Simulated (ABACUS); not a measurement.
**CuO (Tenorite) under changes of volume**

One of the cells (10.135 Å³/atom); the others are scaled copies at fixed shape and fractional positions:

```
Cu O
1.0
     2.34185   -1.71130    0.00000
     2.34185    1.71130    0.00000
    -0.85003    0.00000    5.05787
Cu O
2 2
Direct
  0.50000 0.00000 0.50000
  0.00000 0.50000 0.00000
  0.41840 0.58160 0.75000
  0.58160 0.41840 0.25000
```

| Property | Result |
| --- | --- |
| Program | ABACUS 3.10.1 |
| Functional | PBEsol |
| Potentials or basis | PseudoDojo NC SR 0.4.1 PBEsol standard |
| Cutoff | 1252 eV |
| Density cutoff | 5007 eV |
| Basis | plane waves |
| k mesh | 10 × 10 × 5 |
| Occupations | fermi-dirac, width 0.05 eV |
| Spin | no spin polarisation |

```tsv
volume (Å³/atom)	energy over the lowest point (meV/atom)	pressure (GPa)	largest force (eV/Å)
9.527	?	?	?
9.730	3.42	4.8	0.243
9.932	0.00	0.7	0.311
10.135	1.50	-3.0	0.374
10.338	7.40	-6.2	0.431
10.540	17.20	-9.2	0.484
10.743	30.49	-11.8	0.532
```

**Question.** What does the run at 9.527 Å³/atom give?

**Answer.** Energy over the lowest point 12.38 meV/atom; pressure 9.4 GPa; largest force 0.168 eV/Å.

Worked out: A Birch-Murnaghan fit of order 3 (a polynomial in V^(-2/3)) to the other rows has its minimum at 9.97 Å³/atom with B0 = V·E''(V) = 188 GPa and B' = 4.8 at fixed shape and positions, which overstates the stiffness. It gives 12.43 meV/atom at 9.527 Å³/atom, against the run's 12.38, and -dE/dV = 9.5 GPa, against 9.4.

Energies are extrapolated to zero smearing.

Caveats: the run has no spin polarisation.

Run times: 7 timed runs behind this (PBEsol equation of state; inputs of 4 atoms) took 71 s to 2.1 min of wall time each (median 77 s), on 4 MPI ranks of Intel Xeon Platinum 8375C (Ice Lake). Launch command: `OMP_NUM_THREADS=1 mpirun -np 4 abacus > log`. The hosts were shared, so the times are rough.
